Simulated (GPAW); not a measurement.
Bi2O3:

```
CELL_PARAMETERS angstrom
3.85352 0.00000 0.00000
-1.92676 3.33725 0.00000
0.00000 0.00000 5.92726
ATOMIC_POSITIONS crystal
Bi 0.33333 0.66667 0.24352
Bi 0.66667 0.33333 0.75648
O 0.00000 0.00000 0.00000
O 0.33333 0.66667 0.63152
O 0.66667 0.33333 0.36848
```

Measurements of this composition are mostly on another form, of space group No. 14.

```yaml
Program: GPAW 26.7.0
Task: single point
Functional: PBE
Potentials_or_basis: GPAW PAW data sets (gpaw-data 1.2.1)
Cutoff: 800 eV
Basis: pw
k_mesh: 8 × 8 × 5
Occupations: fermi-dirac, width 0.05 eV
Spin: no spin polarisation
```

On this cell: pressure 4.3 GPa; largest force 0.168 eV/Å; band gap on the k mesh 1.28 eV, indirect (least direct gap 1.70 eV).

The same run follows on a disturbed copy (atoms moved at random, drawn with an rms of 0.05 Å):

```
Bi O
1.0
     3.85352    0.00000    0.00000
    -1.92676    3.33725    0.00000
     0.00000    0.00000    5.92726
Bi O
2 3
Direct
  0.33399 0.66540 0.24856
  0.66904 0.32950 0.76043
  0.00334 0.01002 0.99167
  0.32752 0.65847 0.63777
  0.65584 0.32165 0.36780
```

**Question.** What does the disturbed cell give?

**Answer.** The energy moves by +4.9 meV/atom; pressure 4.5 GPa; largest force 0.411 eV/Å; band gap on the k mesh 1.26 eV, indirect (least direct gap 1.69 eV).

Forces in eV/Å, atoms in the order of the input:
```
Bi  -0.041 -0.160 -0.194
Bi  -0.060 -0.088  0.280
O   -0.062 -0.195  0.262
O    0.046  0.171 -0.371
O    0.117  0.272  0.024
```

Stress tensor (GPa, compression positive):
```
 4.51 -0.10 -0.05
-0.10  4.94  0.09
-0.05  0.09  4.20
```

Caveats: spin-orbit coupling is left out, which as a rule narrows the gap of such compounds by several tenths of an eV; an odd mesh through Γ misses points on the zone boundary, where band edges often lie.

Cost: of two timed runs behind this (PBE single point; inputs of 5 atoms), the shorter took 2.3 min of wall time and the longer 7.7 min, on one thread of Arm Neoverse V1 or Arm Neoverse V2. The hosts were shared, so the times are rough.
